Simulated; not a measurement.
Method: DFT PBE, scalar-relativistic, plane waves, PAW, and for the lanthanide a 4f-in-core norm-conserving potential. Settings: cutoff 690 eV, Γ-centred meshes spaced at most about 0.3 Å⁻¹, and about 0.25 Å⁻¹ or finer for metals (2π included), Gaussian smearing. No spin polarisation.

All energies are static (0 K, no zero-point motion).

Question: Order these relaxed structures of Tb2Tl by energy, lowest first, with the energy over the lowest of them.
A.

Space group P-3m1 (No. 164). a = 5.274 Å, b = 5.274 Å, c = 3.680 Å, α = 90.00°, β = 90.00°, γ = 120.00°
| atom | site | symmetry | x | y | z |
| --- | --- | --- | --- | --- | --- |
| Tb | 2d | 3m. | 0.3333 | 0.6667 | 0.2701 |
| Tl | 1a | -3m. | 0.0000 | 0.0000 | 0.0000 |

B.

Space group P4/nmm:1 (No. 129). a = 4.625 Å, b = 4.625 Å, c = 8.360 Å, α = 90.00°, β = 90.00°, γ = 90.00°
```
atom  site  symmetry       x       y       z
  Tb    2c       4mm  0.0000  0.5000  0.3538
  Tb    2a      -4m2  0.0000  0.0000  0.0000
  Tl    2c       4mm  0.0000  0.5000  0.7261
```

C.

Space group P6_3/mmc (No. 194). a = 5.433 Å, b = 5.433 Å, c = 6.735 Å, α = 90.00°, β = 90.00°, γ = 120.00°
| atom | site | symmetry | x | y | z |
| --- | --- | --- | --- | --- | --- |
| Tb | 2a | -3m. | 0.0000 | 0.0000 | 0.0000 |
| Tb | 2d | -6m2 | 0.3333 | 0.6667 | 0.7500 |
| Tl | 2c | -6m2 | 0.3333 | 0.6667 | 0.2500 |

Answer: C (0 meV/atom), B (48 meV/atom), A (124 meV/atom). Forms: C Ni2In type, P6_3/mmc; B Cu2Sb type, P4/nmm; A P-3m1. Counting all near atoms (those within 1.25 times the shortest distance at each site; a plus sign parts nearer from farther groups; a slash parts the counts of unlike sites): C has Tb 11/14, Tl 11; B has Tb 5+4/8+4, Tl 9; A has Tb 11, Tl 6+2. Origin: A and B, invented; C, reached from a cell as deposited in COD, among other starts.

Spin–orbit coupling, which can matter for Tl, is left out. Cells relaxed within their symmetry can be saddle points. Some candidate types were left out of the draw beforehand, so a known form may be missing.

The lanthanide is trivalent by construction, without f bands, f moments or other valences.
